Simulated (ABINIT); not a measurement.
# Ag (Fm-3m) in ABINIT: settings compared

Aim: see how the results for Ag move with the level of theory and the settings. Levels: r2SCAN, HCTH407, PBEsol. Tasks: band structure, equation of state.

All numbers are computed with ABINIT 10.8.3 (patched build); they aren't measurements. Logs are shortened: lines on timing, memory, paths and dates and some standing lists are left out, and cuts for length are marked. The log counts tension as positive stress, the text compression.

### Step 1. The structure

The structure is cubic, space group Fm-3m (No. 225). The conventional cell has a = 4.085 Å, b = 4.085 Å, c = 4.085 Å, α = 90.00°, β = 90.00°, γ = 90.00°. Ag (site symmetry m-3m) has 12 Ag at 2.89 Å as nearest neighbours.

### Step 2. Band structure, r2SCAN

run.abi reads:

```
# Datasets: ground state, then fixed potential
ndtset 2

# Pseudopotentials
pp_dirpath "./"
pseudos "Ag.LDA_PW-JTH.xml"

# Structure
acell 2.8888847545 2.8888847545 2.8888847545 Angstrom
rprim
     0.0000000000     0.7071067812     0.7071067812
     0.7071067812     0.0000000000     0.7071067812
     0.7071067812     0.7071067812     0.0000000000
ntypat 1
znucl 47
natom 1
typat 1
xred
     0.0000000000     0.0000000000     0.0000000000

# Plane-wave basis
ecut 20.0
pawecutdg 40.0

# Exchange and correlation
ixc -497498
usekden 1
pawxcdev 0

# Bands and occupations
occopt 3
tsmear 0.05 eV

# SCF cycle
nstep 100

# Output
iomode 3
prtwf 0
prteig 0
prtebands 0
prtden1 1
prtkden1 1

# Dataset 1
kptopt1 1
ngkpt1 11 11 11
nshiftk1 1
shiftk1 0.0 0.0 0.0
nband1 10
tolvrs1 1.0e-8

# Dataset 2: bands along G-X-W-K-G-L-U-W-L-K
iscf2 -2
getden2 1
getkden2 1
nband2 14
nbdbuf2 2
tolwfr2 1.0e-12
kptopt2 -9
ndivsm2 5
prteig2 1
kptbounds2
     0.0000000000     0.0000000000     0.0000000000
     0.5000000000     0.0000000000     0.5000000000
     0.5000000000     0.2500000000     0.7500000000
     0.3750000000     0.3750000000     0.7500000000
     0.0000000000     0.0000000000     0.0000000000
     0.5000000000     0.5000000000     0.5000000000
     0.6250000000     0.2500000000     0.6250000000
     0.5000000000     0.2500000000     0.7500000000
     0.5000000000     0.5000000000     0.5000000000
     0.3750000000     0.3750000000     0.7500000000
```

Potentials or basis: JTH PAW LDA v2.0.

Command:

```
abinit run.abi > log 2>&1
```

run.abo:

```text
.Version 10.8.3 of ABINIT
 DATASET    1 : space group Fm -3 m (#225); Bravais cF (face-center cubic)
================================================================================
 Values of the parameters that define the memory need for DATASET  1.
     intxc =       0    ionmov =       0      iscf =      17    lmnmax =      18
     lnmax =       6     mgfft =      24  mpssoang =       3    mqgrid =    3001
     natom =       1  nloc_mem =       2    nspden =       1   nspinor =       1
    nsppol =       1      nsym =      48    n1xccc =       1    ntypat =       1
    occopt =       3   xclevel =       2
       mpw =         516          nfft =       13824          nkpt =          56
 PAW method is used; the additional fine FFT grid is defined by:
   mgfftf=        32    nfftf =     32768
================================================================================
================================================================================

 DATASET    2 : space group Fm -3 m (#225); Bravais cF (face-center cubic)
================================================================================
 Values of the parameters that define the memory need for DATASET  2.
     intxc =       0    ionmov =       0      iscf =      -2    lmnmax =      18
     lnmax =       6     mgfft =      24  mpssoang =       3    mqgrid =    3001
     natom =       1  nloc_mem =       2    nspden =       1   nspinor =       1
    nsppol =       1      nsym =      48    n1xccc =       1    ntypat =       1
    occopt =       3   xclevel =       2
       mpw =         531          nfft =       13824          nkpt =          87
 PAW method is used; the additional fine FFT grid is defined by:
   mgfftf=        32    nfftf =     32768
================================================================================
================================================================================

--------------------------------------------------------------------------------
------------- Echo of variables that govern the present computation ------------
--------------------------------------------------------------------------------
 -outvars: echo values of preprocessed input variables --------
            acell      5.4592009953E+00  5.4592009953E+00  5.4592009953E+00 Bohr
              amu      1.07868200E+02
             ecut      2.00000000E+01 Hartree
           getden1          0
           getden2          1
          getkden1          0
          getkden2          1
             iscf1         17
             iscf2         -2
                       outvar_i_n : Printing only first  50 k-points.
              ixc     -497498
           jdtset        1    2
                       outvar_i_n : Printing only first  50 k-points.
           kptopt1          1
           kptopt2         -9
         kptrlatt       11    0    0      0   11    0      0    0   11
          kptrlen1     6.00512109E+01
          kptrlen2     3.00000000E+01
            natom           1
            nband1         10
            nband2         14
           nbdbuf1          0
           nbdbuf2          2
           ndtset           2
           ndivsm1          0
           ndivsm2          5
            ngfft          24      24      24
          ngfftdg          32      32      32
             nkpt1         56
             nkpt2         87
            nstep         100
             nsym          48
           ntypat           1
                       prtocc : prtvol=0, do not print more k-points.
           occopt           3
        pawecutdg      4.00000000E+01 Hartree
         pawxcdev           0
        prtebands           0
           prteig1          0
           prteig2          1
          prtkden           1
            prtwf           0
            rprim      0.0000000000E+00  7.0710678120E-01  7.0710678120E-01
[... 233 lines left out ...]
 getcut: wavevector=  0.0000  0.0000  0.0000  ngfft=  24  24  24
         ecut(hartree)=     20.000   => boxcut(ratio)=   2.18375

 Fine grid specifications (used for densities):

 getcut: wavevector=  0.0000  0.0000  0.0000  ngfft=  32  32  32
         ecut(hartree)=     40.000   => boxcut(ratio)=   2.05886
--------------------------------------------------------------------------------

================================================================================
 Non-SCF case, kpt    1 (  0.00000  0.00000  0.00000), residuals and eigenvalues=
  8.42E-13  1.90E-13  2.03E-13  4.09E-13  4.11E-13  4.86E-13  6.14E-13  3.66E-13
  5.62E-13  1.41E-13  1.36E-13  2.37E-13  4.60E-13  2.39E-12
 -1.4613E-01 -4.0771E-02 -4.0771E-02 -4.0771E-02 -2.2190E-03 -2.2190E-03
  7.7890E-01  9.1227E-01  9.1227E-01  9.1227E-01  1.0799E+00  1.1171E+00
  1.1171E+00  1.1171E+00
 Non-SCF case, kpt    2 (  0.03571  0.00000  0.03571), residuals and eigenvalues=
  2.72E-13  8.35E-14  7.33E-13  3.99E-13  7.57E-14  9.54E-13  2.18E-13  7.65E-13
  1.92E-13  5.90E-13  3.42E-13  5.19E-13  1.47E-12  6.80E-13
 -1.4409E-01 -4.1570E-02 -4.0033E-02 -4.0033E-02 -3.0176E-03 -1.8768E-03
  7.7918E-01  9.0230E-01  9.0576E-01  9.0576E-01  1.0938E+00  1.1165E+00
[... 497 lines left out ...]
  3.1400E-01  4.8424E-01  6.8068E-01  7.8879E-01  1.1557E+00  1.1940E+00
  1.1994E+00  1.4366E+00
 Non-SCF case, kpt   86 (  0.38889  0.38889  0.72222), residuals and eigenvalues=
  3.00E-13  7.57E-13  2.79E-13  6.07E-13  3.96E-13  3.75E-13  1.92E-13  4.77E-13
  2.80E-13  5.74E-13  4.14E-13  7.08E-13  3.67E-13  1.64E-03
 -8.2814E-02 -6.4023E-02 -1.9896E-02  1.5147E-03  2.3782E-02  3.1311E-01
  3.2626E-01  4.4073E-01  6.5840E-01  7.9044E-01  1.1156E+00  1.2162E+00
  1.2289E+00  1.4394E+00
 Non-SCF case, kpt   87 (  0.37500  0.37500  0.75000), residuals and eigenvalues=
  1.20E-13  6.34E-13  1.46E-13  6.84E-14  2.36E-14  3.66E-13  7.36E-14  1.30E-13
  5.81E-13  9.81E-14  2.78E-13  3.29E-13  3.44E-13  2.92E-04
 -8.5922E-02 -6.9662E-02 -1.3068E-02  6.2242E-03  2.5348E-02  3.1199E-01
  3.4999E-01  4.2015E-01  6.3990E-01  7.9157E-01  1.0729E+00  1.2330E+00
  1.2600E+00  1.4497E+00

Result for kinetic energy density :

--------------------------------------------------------------------------------
 Total kinetic energy density [Ha/Bohr^3]
)     Maximum=    5.9307E-01  at reduced coord.    0.9063    0.9688    0.9688
)     Minimum=    1.4500E-03  at reduced coord.    0.0000    0.0000    0.0000
   Integrated=    1.0125E+01
--------------------------------------------------------------------------------

--- !ResultsGS
iteration_state: {dtset: 2, }
comment   : Summary of ground state results
lattice_vectors:
- [  0.0000000,   3.8602380,   3.8602380, ]
- [  3.8602380,   0.0000000,   3.8602380, ]
- [  3.8602380,   3.8602380,   0.0000000, ]
lattice_lengths: [   5.45920,    5.45920,    5.45920, ]
lattice_angles: [ 60.000,  60.000,  60.000, ] # degrees, (23, 13, 12)
lattice_volume:   1.1504619E+02
convergence: {deltae:  0.000E+00, res2:  0.000E+00, residm:  9.990E-13, diffor:  0.000E+00, }
etotal    :  -2.05299943E+01
entropy   :   0.00000000E+00
fermie    :   1.58026195E-01
cartesian_stress_tensor: null
pressure_GPa: null
xred      :
- [  0.0000E+00,   0.0000E+00,   0.0000E+00, Ag]
cartesian_forces: null
force_length_stats: {min: null, max: null, mean: null, }
...

 Integrated electronic density in atomic spheres:
 ------------------------------------------------
 Atom  Sphere_radius  Integrated_density
    1        2.51516          9.83988368

================================================================================

 ----iterations are completed or convergence reached----

 Mean square residual over all n,k,spin=   35.793E-14; max=  99.902E-14
 reduced coordinates (array xred) for    1 atoms
       0.000000000000      0.000000000000      0.000000000000

 cartesian coordinates (angstrom) at end:
    1      0.00000000000000     0.00000000000000     0.00000000000000
 length scales=  5.459200995315  5.459200995315  5.459200995315 bohr
              =  2.888884754500  2.888884754500  2.888884754500 angstroms
 Eigenvalues (hartree) for nkpt=  87  k points:
 kpt#   1, nband= 14, wtk=  1.00000, kpt=  0.0000  0.0000  0.0000 (reduced coord)
  -0.14613   -0.04077   -0.04077   -0.04077   -0.00222   -0.00222    0.77890    0.91227
   0.91227    0.91227    1.07990    1.11713    1.11713    1.11713
 kpt#   2, nband= 14, wtk=  1.00000, kpt=  0.0357  0.0000  0.0357 (reduced coord)
  -0.14409   -0.04157   -0.04003   -0.04003   -0.00302   -0.00188    0.77918    0.90230
   0.90576    0.90576    1.09378    1.11648    1.11648    1.12101
 kpt#   3, nband= 14, wtk=  1.00000, kpt=  0.0714  0.0000  0.0714 (reduced coord)
  -0.13804   -0.04391   -0.03783   -0.03783   -0.00529   -0.00086    0.78002    0.87972
   0.88706    0.88706    1.11744    1.11744    1.12253    1.13261
 kpt#   4, nband= 14, wtk=  1.00000, kpt=  0.1071  0.0000  0.1071 (reduced coord)
  -0.12828   -0.04763   -0.03421   -0.03421   -0.00865    0.00077    0.78133    0.85407
   0.85872    0.85872    1.10456    1.12419    1.12419    1.15180
 kpt#   5, nband= 14, wtk=  1.00000, kpt=  0.1429  0.0000  0.1429 (reduced coord)
  -0.11545   -0.05249   -0.02925   -0.02925   -0.01227    0.00297    0.78300    0.82416
   0.82416    0.82948    1.03760    1.13822    1.13822    1.17840
 kpt#   6, nband= 14, wtk=  1.00000, kpt=  0.1786  0.0000  0.1786 (reduced coord)
  -0.10104   -0.05817   -0.02306   -0.02306   -0.01443    0.00562    0.78491    0.78650
[... 230 lines left out ...]
  -0.07946   -0.05350   -0.02065   -0.02006    0.02488    0.22949    0.29667    0.59104
   0.73310    0.78395    1.12341    1.13603    1.26353    1.35571
 kpt#  84, nband= 14, wtk=  1.00000, kpt=  0.4167  0.4167  0.6667 (reduced coord)
  -0.07795   -0.05525   -0.02603   -0.01293    0.02402    0.25841    0.30420    0.53615
   0.70588    0.78655    1.15170    1.16674    1.21700    1.42687
 kpt#  85, nband= 14, wtk=  1.00000, kpt=  0.4028  0.4028  0.6944 (reduced coord)
  -0.07970   -0.05861   -0.02539   -0.00523    0.02351    0.28774    0.31400    0.48424
   0.68068    0.78879    1.15575    1.19400    1.19943    1.43665
 kpt#  86, nband= 14, wtk=  1.00000, kpt=  0.3889  0.3889  0.7222 (reduced coord)
  -0.08281   -0.06402   -0.01990    0.00151    0.02378    0.31311    0.32626    0.44073
   0.65840    0.79044    1.11560    1.21624    1.22894    1.43941
 kpt#  87, nband= 14, wtk=  1.00000, kpt=  0.3750  0.3750  0.7500 (reduced coord)
  -0.08592   -0.06966   -0.01307    0.00622    0.02535    0.31199    0.34999    0.42015
   0.63990    0.79157    1.07288    1.23303    1.26004    1.44972

== END DATASET(S) ==============================================================
================================================================================

 -outvars: echo values of variables after computation  --------
            acell      5.4592009953E+00  5.4592009953E+00  5.4592009953E+00 Bohr
           etotal1    -2.0529994293E+01
            fcart1    -0.0000000000E+00 -0.0000000000E+00 -0.0000000000E+00
            rprim      0.0000000000E+00  7.0710678120E-01  7.0710678120E-01
                       7.0710678120E-01  0.0000000000E+00  7.0710678120E-01
                       7.0710678120E-01  7.0710678120E-01  0.0000000000E+00
           strten1    -3.1157419150E-05 -3.1157419150E-05 -3.1157419150E-05
                       0.0000000000E+00  0.0000000000E+00  0.0000000000E+00
 Calculation completed.
```

Wall time 46 s (1 thread of Arm Neoverse V2, shared host); peak memory 0.11 GiB.

Results:

- Free energy: -558.6496 eV
- Pressure: 0.9 GPa
- Band gap on the k mesh: none (metal or under the smearing width)
- Valence electrons inside the program's atomic spheres: Ag 9.84 (radii [1.331] Å)

Levels at the corners of the path, in eV from the Fermi level:
```tsv
point	band 3	band 4	band 5	band 6	band 7	band 8
Γ	-5.41	-5.41	-4.36	-4.36	16.89	20.52
X	-3.58	-3.32	-3.32	1.45	6.69	10.96
W	-5.68	-4.34	-3.32	5.92	5.92	7.05
K	-4.66	-4.13	-3.61	4.19	5.22	7.13
Γ	-5.41	-5.41	-4.36	-4.36	16.89	20.52
L	-5.44	-3.54	-3.54	-0.63	3.43	16.02
U	-4.66	-4.13	-3.61	4.19	5.22	7.13
W	-5.68	-4.34	-3.32	5.92	5.92	7.05
L	-5.44	-3.54	-3.54	-0.63	3.43	16.02
K	-4.66	-4.13	-3.61	4.19	5.22	7.13
```

Caveat: totals of a meta-GGA on PAW files have another zero than those of a GGA; the PAW data sets were made with another functional, which shifts forces and pressure a little.

### Step 3. Equation of state, HCTH407

run.abi reads:

```
ndtset 7
getwfk -1
scalecart1 3*0.9795861087
scalecart2 3*0.9864848297
scalecart3 3*0.9932883884
scalecart4 3*1.0000000000
scalecart5 3*1.0066227096
scalecart6 3*1.0131594038
scalecart7 3*1.0196128224

pp_dirpath "./"
pseudos "Ag.GGA_PBE-JTH.xml"

acell 3*1.0 Angstrom
rprim
     0.0000000000     2.0427500000     2.0427500000
     2.0427500000     0.0000000000     2.0427500000
     2.0427500000     2.0427500000     0.0000000000
ntypat 1
znucl 47
natom 1
typat 1
xred
     0.0000000000     0.0000000000     0.0000000000

ecut 17.0
pawecutdg 34.0

kptopt 1
ngkpt 11 11 11
nshiftk 1
shiftk 0.0 0.0 0.0

ixc 27

nband 10
occopt 3
tsmear 0.00183747

nstep 100
tolvrs 1.0e-9

iomode 3
prtwf 1
prtden 0
prteig 0
prtebands 0
```

Potentials or basis: JTH PAW PBE v2.0.

Command:

```
abinit run.abi > log 2>&1
```

run.abo:

```text
.Version 10.8.3 of ABINIT
 DATASET    1 : space group Fm -3 m (#225); Bravais cF (face-center cubic)
================================================================================
 Values of the parameters that define the memory need for DATASET  1.
     intxc =       0    ionmov =       0      iscf =       7    lmnmax =      18
     lnmax =       6     mgfft =      20  mpssoang =       3    mqgrid =    3001
     natom =       1  nloc_mem =       2    nspden =       1   nspinor =       1
    nsppol =       1      nsym =      48    n1xccc =       1    ntypat =       1
    occopt =       3   xclevel =       2
       mpw =         375          nfft =        8000          nkpt =          56
 PAW method is used; the additional fine FFT grid is defined by:
   mgfftf=        30    nfftf =     27000
================================================================================
================================================================================
[... 71 lines left out ...]
 DATASET    7 : space group Fm -3 m (#225); Bravais cF (face-center cubic)
================================================================================
 Values of the parameters that define the memory need for DATASET  7.
     intxc =       0    ionmov =       0      iscf =       7    lmnmax =      18
     lnmax =       6     mgfft =      24  mpssoang =       3    mqgrid =    3001
     natom =       1  nloc_mem =       2    nspden =       1   nspinor =       1
    nsppol =       1      nsym =      48    n1xccc =       1    ntypat =       1
    occopt =       3   xclevel =       2
       mpw =         420          nfft =       13824          nkpt =          56
 PAW method is used; the additional fine FFT grid is defined by:
[... 1374 lines left out ...]

 -outvars: echo values of variables after computation  --------
            acell      1.8897261259E+00  1.8897261259E+00  1.8897261259E+00 Bohr
           etotal1    -3.8626575496E+01
           etotal2    -3.8627641502E+01
           etotal3    -3.8628496061E+01
           etotal4    -3.8629154486E+01
           etotal5    -3.8629664570E+01
           etotal6    -3.8630033005E+01
           etotal7    -3.8630287637E+01
            fcart1    -0.0000000000E+00 -0.0000000000E+00 -0.0000000000E+00
            fcart2    -0.0000000000E+00 -0.0000000000E+00 -0.0000000000E+00
            fcart3    -0.0000000000E+00 -0.0000000000E+00 -0.0000000000E+00
            fcart4    -0.0000000000E+00 -0.0000000000E+00 -0.0000000000E+00
            fcart5    -0.0000000000E+00 -0.0000000000E+00 -0.0000000000E+00
            fcart6    -0.0000000000E+00 -0.0000000000E+00 -0.0000000000E+00
            fcart7    -0.0000000000E+00 -0.0000000000E+00 -0.0000000000E+00
            rprim1     0.0000000000E+00  2.0010495235E+00  2.0010495235E+00
                       2.0010495235E+00  0.0000000000E+00  2.0010495235E+00
                       2.0010495235E+00  2.0010495235E+00  0.0000000000E+00
[... 17 lines left out ...]
                       2.0828140930E+00  2.0828140930E+00  0.0000000000E+00
           strten1    -4.9565153553E-04 -4.9565153553E-04 -4.9565153553E-04
                       0.0000000000E+00  0.0000000000E+00  0.0000000000E+00
           strten2    -4.0043226092E-04 -4.0043226092E-04 -4.0043226092E-04
                       0.0000000000E+00  0.0000000000E+00  0.0000000000E+00
           strten3    -3.1763968173E-04 -3.1763968173E-04 -3.1763968173E-04
                       0.0000000000E+00  0.0000000000E+00  0.0000000000E+00
           strten4    -2.4556680056E-04 -2.4556680056E-04 -2.4556680056E-04
                       0.0000000000E+00  0.0000000000E+00  0.0000000000E+00
           strten5    -1.8298747264E-04 -1.8298747264E-04 -1.8298747264E-04
                       0.0000000000E+00  0.0000000000E+00  0.0000000000E+00
           strten6    -1.2783064037E-04 -1.2783064037E-04 -1.2783064037E-04
                       0.0000000000E+00  0.0000000000E+00  0.0000000000E+00
           strten7    -7.9660414835E-05 -7.9660414835E-05 -7.9660414835E-05
                       0.0000000000E+00  0.0000000000E+00  0.0000000000E+00
 Calculation completed.
```

Wall time 48 s (1 thread of Arm Neoverse V2, shared host); peak memory 0.13 GiB.

What came out:

```yaml
Equilibrium_volume: "18.95 Å³/atom (rough: see the caveat)"
Bulk_modulus: 44 GPa (rough)
```

Energy against volume, from the lowest point:
| volume (Å³/atom) | energy (meV/atom) |
| --- | --- |
| 16.025 | 101.01 |
| 16.366 | 72.01 |
| 16.707 | 48.75 |
| 17.048 | 30.83 |
| 17.389 | 16.95 |
| 17.730 | 6.93 |
| 18.071 | 0.00 |

Caveat: pressures at fixed basis lie under the slope of the energies; the fit is doubtful: noisy points or a state that changes with volume; the minimum lies near or beyond the end of the volumes run; the PAW data sets were made with another functional, which shifts forces and pressure a little.

(Part 1 of 2 ends here.)
